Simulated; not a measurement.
**LiBr: the effect of functional**

The system is LiBr.

```
CELL_PARAMETERS angstrom
0.00000 2.75065 2.75065
2.75065 0.00000 2.75065
2.75065 2.75065 0.00000
ATOMIC_POSITIONS crystal
Br 0.50000 0.50000 0.50000
Li 0.00000 0.00000 0.00000
```

Alike in all runs:

```yaml
Program: an electronic-structure code
Task: band structure
Potentials_or_basis: all-electron LAPW, scalar-relativistic
Basis_error_allowed: 0.001 eV/atom
k_mesh: 8 × 8 × 8
Occupations: fermi-dirac, width 0.05 eV
Spin: no spin polarisation
```

Q: One run gave: gap on the mesh 4.76 eV; pressure -1.3 GPa. Which functional did it use?
A. r2SCAN
B. PBEsol
C. LDA

A: B.

```csv
functional,cutoff,gap on the mesh (eV),pressure (GPa)
LDA,142 eV (chosen from the basis error),4.64,-2.8
PBEsol,141 eV (chosen from the basis error),4.76,-1.3
r2SCAN,142 eV (chosen from the basis error),5.82,-0.3
```

Time and hardware: 3 timed runs behind this (inputs of 2 atoms) needed 6.3 to 7.7 s of wall time each, on one thread of Arm Neoverse V1. The hosts were shared, so the times are rough. The program was a development build.
